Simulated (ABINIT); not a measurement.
# NbRu in ABINIT: the effect of functional

NbRu:

```
Ru Nb
1.0
     3.18400    0.00000    0.00000
     0.00000    3.18400    0.00000
     0.00000    0.00000    3.18400
Ru Nb
1 1
Direct
  0.50000 0.50000 0.50000
  0.00000 0.00000 0.00000
```

Alike in all runs:

* Program: ABINIT 10.8.3 (patched build)
* Task: band structure
* Potentials or basis: JTH PAW PBE v2.0
* Cutoff: 517 eV
* k mesh: 8 × 8 × 8
* Occupations: fermi-dirac, width 0.05 eV
* Spin: no spin polarisation

```csv
functional,pressure (GPa)
LDA,?
PBEsol,-9.6
BLYP,7.2
AM05,-10.6
r2SCAN,-5.1
SCAN,-7.4
```

Task: What does the run with functional LDA give?

Result: Pressure -13.9 GPa.

Caveats: the PAW data sets were made with another functional, which shifts forces and pressure a little.

Run times: 6 timed runs behind this (inputs of 2 atoms) took 35 s to 1.9 min of wall time each (median 43 s), on one thread of Arm Neoverse V1. The hosts were shared, so the times are rough.
